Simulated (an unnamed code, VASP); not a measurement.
# InSe: VASP beside the unnamed code, part 2 of 2

Wanted: the spread between two codes on one cell, functional and k mesh. Of the first pair: The structure shown is the start of the unnamed-code relaxation below; VASP solves that cell, so the two are compared at the walk's first step.

VASP 6.6.1 and the unnamed code.

So far: The starting structure; the unnamed code: relaxation, PBEsol with D3(BJ); VASP: single point, PBEsol with D3(BJ), start cell, pair 1.

### 4. Differences

Known differences besides the potentials themselves: the data sets hold 116 valence electrons in the unnamed code (on its default PAW (the set named soft_2) files) and 76 in VASP; the cutoff is 420 eV in the unnamed code and 400 eV in VASP; the unnamed code makes its cores anew for this functional, VASP keeps those of its PBE data sets. Total energies have different zeros and are not compared.

Forces (eV/Å; atoms numbered as in POSCAR):

```
atom       unnamed x, y, z          VASP x, y, z
 Se1   0.000, 0.000, 0.022   0.000, 0.000, 0.043
 Se2  0.000, 0.000, -0.075  0.000, 0.000, -0.095
 Se3   0.000, 0.000, 0.096   0.000, 0.000, 0.117
 Se4   0.000, 0.000, 0.000  0.000, 0.000, -0.021
 In5  0.000, 0.000, -0.350  0.000, 0.000, -0.369
 In6   0.000, 0.000, 0.266   0.000, 0.000, 0.286
 In7  0.000, 0.000, -0.287  0.000, 0.000, -0.307
 In8   0.000, 0.000, 0.327   0.000, 0.000, 0.347
```

The forces differ by 12 meV/Å r.m.s., which is 8.4 % of the r.m.s. force of 0.138 eV/Å (both taken over all components). Where the cell holds vacuum, a pressure given here is an average over it and none of the material.

### 5. The unnamed code: relaxation, PBEsol with D3(BJ)

This run makes the geometry at which the two programs are then compared.

The structure compared here is the end of the unnamed-code relaxation.

This is the run of step 2 again, met here at its other cell.

### 6. VASP: single point, PBEsol with D3(BJ), cell relaxed in part, pair 2

The same cell, functional, mesh and smearing now go to VASP, with its own data sets.

INCAR reads:

```
SYSTEM = InSe
PREC = Accurate
ENCUT = 500
EDIFF = 1E-06
NELM = 120
ISMEAR = -1
SIGMA = 0.02
LREAL = .FALSE.
ALGO = Normal
GGA = PS
IVDW = 12
NBANDS = 47
LORBIT = 11
LWAVE = .FALSE.
LCHARG = .FALSE.
ISIF = 2
LASPH = .TRUE.
GGA_COMPAT = .FALSE.
EFERMI = MIDGAP
KPAR = 2
```

POSCAR reads:

```
InSe
1.0
    3.9535364527      0.0000000000      0.0000000000
   -1.9767682264      3.4238630029      0.0000000000
    0.0000000000      0.0000000000     29.7977120000
Se In
4 4
Direct
    0.0000000000      0.0000000000      0.7257004314
    0.0000000000      0.0000000000      0.5463087987
    0.3333333333      0.6666666667      0.4536990553
    0.3333333333      0.6666666667      0.2743723438
    0.3333333333      0.6666666667      0.6821386938
    0.3333333333      0.6666666667      0.5897858387
    0.6666666667      0.3333333333      0.4102834578
    0.6666666667      0.3333333333      0.3179379755
```

KPOINTS reads:

```
Automatic mesh
0
Gamma
12 12 1
0 0 0
```

PAW data sets: Se and In_d (PBE family, release 64).

The run is started by

```console
$ mpirun -np 2 vasp_std
```

Numbers of over 12 decimals in the logs are rounded to 6 here.

What it wrote:

```text
[banner, memory and clock lines left out]
running    2 mpi-ranks, on    1 nodes
[...]
[... a notice as in an earlier step ...]

 LDA part: xc-table for (Slater+PW92), standard interpolation
 POSCAR, INCAR and KPOINTS ok, starting setup
[...]
entering main loop
       N       E                     dE             d eps       ncg     rms          rms(c)
DAV:   1     0.714531972858E+03    0.71453E+03   -0.32388E+04  1866   0.148E+03
DAV:   2     0.661004242091E+02   -0.64843E+03   -0.63235E+03  1947   0.381E+02
DAV:   3    -0.262572352922E+02   -0.92358E+02   -0.90656E+02  2173   0.177E+02
DAV:   4    -0.318240323194E+02   -0.55668E+01   -0.55365E+01  2113   0.451E+01
[...]
DAV:  22    -0.311099642460E+02   -0.40559E-05   -0.92774E-08  1365   0.207E-03    0.262E-04
DAV:  23    -0.311099672026E+02   -0.29565E-05   -0.10757E-07  1392   0.136E-03    0.126E-04
DAV:  24    -0.311099676806E+02   -0.47801E-06   -0.16700E-08  1278   0.140E-03
   1 F= -.33172162E+02 E0= -.33172162E+02  d E =-.398026E-13
```

From OUTCAR (step 6):

```text
 Edisp (eV)   -2.06219

  Total       0.10605     0.10605     0.01489    -0.00000    -0.00000    -0.00000
  in kB       0.42125     0.42125     0.05913    -0.00000    -0.00000    -0.00000
  external pressure =        0.30 kB  Pullay stress =        0.00 kB

 POSITION                                       TOTAL-FORCE (eV/Angst)
 -----------------------------------------------------------------------------------
      0.00000      0.00000     21.62421        -0.000000     -0.000000      0.019100
      0.00000      0.00000     16.27875        -0.000000     -0.000000     -0.020409
     -0.00000      2.28258     13.51919        -0.000000     -0.000000      0.020771
     -0.00000      2.28258      8.17567         0.000000      0.000000     -0.018986
     -0.00000      2.28258     20.32617         0.000000     -0.000000     -0.019870
     -0.00000      2.28258     17.57427        -0.000000     -0.000000      0.016381
      1.97677      1.14129     12.22551        -0.000000     -0.000000     -0.016802
      1.97677      1.14129      9.47382         0.000000     -0.000000      0.019815
 -----------------------------------------------------------------------------------
    total drift:                                0.000000      0.000000     -0.000075

  FREE ENERGIE OF THE ION-ELECTRON SYSTEM (eV)
  ---------------------------------------------------
  free  energy   TOTEN  =       -33.1721622262 eV

  energy  without entropy=      -33.1721622262  energy(sigma->0) =      -33.17216223

[... 1 part as in an earlier step ...]

[... 2 further parts left out ...]
[key lines of the parts left out:]
E-fermi :   0.2854
```

### 7. Differences

What differs besides the data sets and the points named for the pairs above, as far as they apply: the data sets hold 116 valence electrons in the unnamed code (on its default PAW (the set named soft_2) files) and 76 in VASP; the cutoff is 420 eV in the unnamed code and 500 eV in VASP; the unnamed code's pressure holds a Pulay correction, VASP's none. Total energies have different zeros and are not compared.

Both answers:

```csv
quantity,unnamed code,VASP,difference
pressure (GPa),-0.01,0.03,-0.04
gap on the k mesh (eV),1.154,1.143,+0.010
```

The largest component of a force difference here is 21 meV/Å. A gap on the mesh is an upper bound, since the band edges may lie between its points. Where the cell holds vacuum, a pressure given here is an average over it and none of the material.

### 8. Summary of results

```yaml
r_m_s_force_difference_single_point_pbesol_with_d3_bj_start_cell_pair_1: 12 meV/Å
difference_in_gap_on_the_k_mesh_single_point_pbesol_with_d3_bj_cell_relaxed_in_part_pair_2: 0.010 eV
r_m_s_force_difference_single_point_pbesol_with_d3_bj_cell_relaxed_in_part_pair_2: 12 meV/Å
```

**Reading.** The r.m.s. force difference is 12 meV/Å (single point, PBEsol with D3(BJ), cell relaxed in part, pair 2), at about the 12 meV/Å picked in this series as the mark of a large difference. The data sets hold unlike numbers of valence electrons (116 in the unnamed code and 76 in VASP), so part of the differences may come from the potentials. How closely two codes agree says nothing of how well the functional describes the real material.

[Lines on the potential files, build, host, timing and source positions are cut from VASP's logs without a mark.]

[Logs are printed without paths, hosts, clocks, repeated set-up lines and the standing remarks that a program may print on its own settings, such as how far it seeks lower states.]

[Hosts, paths, dates, database ids (printed as entryN), source tags and the programs' standing remarks are cut or masked in the printed files.]

[VASP runs that did not converge can be left out without a line of their own.]
